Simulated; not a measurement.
## Find the missing element

Cell vectors (Å):

```
 3.7724  0.0000  0.0000
-1.8862  3.2670  0.0000
 0.0000  0.0000  6.1222
```

```
atom       a       b       c
   X  0.3333  0.6667  0.2500
   X  0.6667  0.3333  0.7500
```

Level of theory: r²SCAN, all-electron LAPW, scalar-relativistic. k mesh 12×12×8, fine mesh 16×16×12, Fermi-Dirac smearing of 0.050 eV, lines of 0.15 eV, Drude damping 0.03 eV.

Independent-particle optical response of a crystal from Kohn-Sham bands on the fine mesh with a Drude term, no local fields or excitons; Cartesian axes as in the cell vectors.

```json
{
  "Fine mesh": "16, 16, 12",
  "Line width": "0.15 eV",
  "Drude damping": "0.03 eV",
  "Further gaussian width": "0.3 eV"
}
```

| photon energy (eV) | dielectric imag xx |
| --- | --- |
| 1.2 | 1.16 |
| 2.4 | 0.14 |
| 3.6 | 0.09 |
| 4.8 | 0.05 |
| 6 | 0.03 |
| 7.2 | 0.02 |
| 8.4 | 0.02 |
| 9.6 | 0.02 |
| 10.8 | 0.01 |
| 12 | 0.01 |
| 13.2 | 0.01 |
| 14.4 | 0.01 |
| 15.6 | 0.01 |
| 16.8 | 0.01 |
| 18 | 0.01 |
| 19.2 | 0.01 |
| 20.4 | 0.01 |
| 21.6 | 0 |
| 22.8 | 0 |
| 24 | 0 |
| 25.2 | 0 |
| 26.4 | 0.03 |
| 27.6 | 0.03 |
| 28.8 | 0.04 |
| 30 | 0.05 |

Problem. All X atoms are one element. Which one was computed?

Solution. Na; the crystal is Na (P6_3/mmc, a database entry that needn't be its stable phase).

Keep in mind: these sums move with the mesh, by several per cent and more for small sheets; spectra summed at the mesh points alone.

Time and hardware: the r2SCAN band structure behind this (2 atoms in its input) took 1.7 min on one thread of Arm Neoverse V2, with a peak memory of 0.43 GiB. Command: `dft run input.yaml --threads 1 --pin off --max-ram 3072MiB --backend cpu --events-out ev --progress --plain --runs-dir out`. The host was shared, so the time is rough. The program was a development build.
